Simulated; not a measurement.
# LaSb: the effect of functional

Crystal: LaSb.

```
La Sb
1.0
     0.00000    3.24500    3.24500
     3.24500    0.00000    3.24500
     3.24500    3.24500    0.00000
La Sb
1 1
Direct
  0.00000 0.00000 0.00000
  0.50000 0.50000 0.50000
```

Alike in all runs:

- Program: an electronic-structure code
- Task: band structure
- Potentials or basis: all-electron LAPW, scalar-relativistic
- Basis error allowed: 0.001 eV/atom
- k mesh: 7 × 7 × 7
- Occupations: fermi-dirac, width 0.05 eV
- Spin: no spin polarisation

```tsv
functional	cutoff	pressure (GPa)
PBE	163 eV (chosen from the basis error)	1.5
LDA	162 eV (chosen from the basis error)	-2.3
PBEsol	163 eV (chosen from the basis error)	?
```

What does the run with functional PBEsol give?

Pressure -0.9 GPa.

Time and hardware: 3 timed runs behind this (inputs of 2 atoms) needed 4.5 to 4.9 s of wall time each, on 2 threads of AMD EPYC 7R43 (Zen 3). The hosts were shared, so the times are rough. The program was a development build.
